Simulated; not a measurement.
This script for an equation of state with a fit of TaN, space group P-6m2 with the DFT code, driven from Python holds a mistake.

The script, `eos.py`:
```python
"""Bulk modulus of TaN from an E(V) curve."""

from dataclasses import dataclass

import dft
import numpy as np
from scipy.optimize import curve_fit


@dataclass
class Options:
    ecut: int = 470
    filling: str = "fermi_dirac"
    sigma: float = 0.1
    kmesh: tuple[int, ...] = (11, 11, 10)


cfg = Options()

vectors0 = np.array([
    [2.938, 0.0, 0.0],
    [-1.469, 2.544383, 0.0],
    [0.0, 0.0, 2.883],
])
sites = [
    ("Ta", (1 / 3, 2 / 3, 0.5)),
    ("N", (0.0, 0.0, 0.0)),
]


def build(cell):
    crystal = dft.Crystal(lattice=dft.Lattice.of(cell))
    for symbol, position in sites:
        crystal = crystal.atom(symbol, position)
    return crystal

def vinet(v, e0, v0, b0, b1):
    eta = (v / v0) ** (1 / 3)
    return e0 + 2 * b0 * v0 / (b1 - 1) ** 2 * (2 - (5 + 3 * b1 * (eta - 1) - 3 * eta) * np.exp(-1.5 * (b1 - 1) * (eta - 1)))

# uniform scaling of the cell
volumes, energies = [], []
for scale in np.linspace(0.92, 1.08, 7):
    cell = vectors0 * scale ** (1 / 3)
    base = build(cell).calculation()
    base = base.functional(dft.Functional.PBESOL)
    base = base.basis(cfg.ecut)
    base = base.occupations(cfg.filling, width=cfg.sigma)
    base = base.kpoints(*cfg.kmesh)
    summary = base.run(threads=1, pin="off").report
    volume.append(abs(np.linalg.det(cell)) / len(sites))
    energies.append(summary["free_energy_ev"] / len(sites))
    print(f"V = {volumes[-1]:8.4f} A^3/atom  F = {energies[-1]:.5f} eV/atom")

guess = (min(energies), volumes[int(np.argmin(energies))], 0.5, 4.5)
(e0, v0, b0, b1), _ = curve_fit(vinet, np.array(volumes), np.array(energies), p0=guess, maxfev=20000)
print(f"Vinet fit: V0 = {v0:.4f} A^3/atom, B0 = {160.21766 * b0:.1f} GPa, B1 = {b1:.2f}")
print("largest residual", round(1000 * float(np.abs(vinet(np.array(volumes), e0, v0, b0, b1) - energies).max()), 3), "meV/atom")
```

`python eos.py` gives:
```text
Traceback (most recent call last):
  File "eos.py", line 51, in <module>
    volume.append(abs(np.linalg.det(cell)) / len(sites))
    ^^^^^^
NameError: name 'volume' is not defined. Did you mean: 'volumes'?
```

What is wrong, and how is it mended?

The fault: a variable's name is misspelt. The correction:

```diff
--- before
+++ after
@@ -50,3 +50,3 @@
     summary = base.run(threads=1, pin="off").report
-    volume.append(abs(np.linalg.det(cell)) / len(sites))
+    volumes.append(abs(np.linalg.det(cell)) / len(sites))
     energies.append(summary["free_energy_ev"] / len(sites))
```

With that change:

```console
$ python eos.py
V =   9.9137 A^3/atom  F = -5093.76337 eV/atom
V =  10.2011 A^3/atom  F = -5093.80406 eV/atom
V =  10.4884 A^3/atom  F = -5093.82287 eV/atom
V =  10.7758 A^3/atom  F = -5093.82275 eV/atom
V =  11.0631 A^3/atom  F = -5093.80623 eV/atom
V =  11.3505 A^3/atom  F = -5093.77552 eV/atom
V =  11.6378 A^3/atom  F = -5093.73255 eV/atom
Vinet fit: V0 = 10.6284 A^3/atom, B0 = 363.6 GPa, B1 = 4.32
largest residual 0.004 meV/atom
```

Total energies depend on the potentials; only differences at equal settings carry meaning. The run is spin-unpolarised. Shape and fractional positions are held along the curve, so the bulk modulus is an upper value where they are free to relax. For a metal this k-point mesh is coarse: on a finer one energies can move by several to tens of meV an atom and pressures by half a GPa or more, differences at one mesh by less. Spin-orbit coupling, which matters for elements this heavy, is left out. The starting cell is as deposited in a crystallographic database; the results hold for this polymorph, which needn't be the stable one. Timing: 14 s on 1 thread of Arm Neoverse V2, on a shared host, peak memory 0.43 GiB.
